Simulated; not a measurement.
Here is a calculation.

The input input.yaml:

```yaml
crystal:
  lattice:
    - [3.086, 0.0, 0.0]
    - [-1.543, 2.6725543961, 0.0]
    - [0.0, 0.0, 3.306]
  atoms:
    - { symbol: Nb, position: [0.0, 0.0, 0.0] }
    - { symbol: B, position: [0.6666666667, 0.3333333333, 0.5] }
    - { symbol: B, position: [0.3333333333, 0.6666666667, 0.5] }
hamiltonian:
  xc: pbe
  pseudopotentials: { kind: paw }
kpoints:
  mp_grid: { grid: [10, 10, 8] }
scf:
  occupations: { method: gaussian, width: 0.014 }
output:
  forces: true
  stress: true
  eigenvalues: true
```

Potentials or basis: built-in PAW.

Launch:

```bash
$ dft run input.yaml --threads 2 --pin off --max-ram 5632MiB --backend cpu --events-out ev --progress --plain --runs-dir out
```

Task: What does it give for the band gap on the k mesh?

Result: None (metal or under the smearing width).

Task: What does it give for the pressure?

Result: 6.3 GPa.

Stress tensor (GPa, compression positive):
```
6.73 0.00 0.00
0.00 6.73 0.00
0.00 0.00 5.52
```

Cost: the PBE single point behind this (3 atoms in its input) needed 0.36 s on 2 threads of AMD EPYC 9R45 (Zen 5), with a peak memory of 0.37 GiB. The host was shared, and the program was a development build.
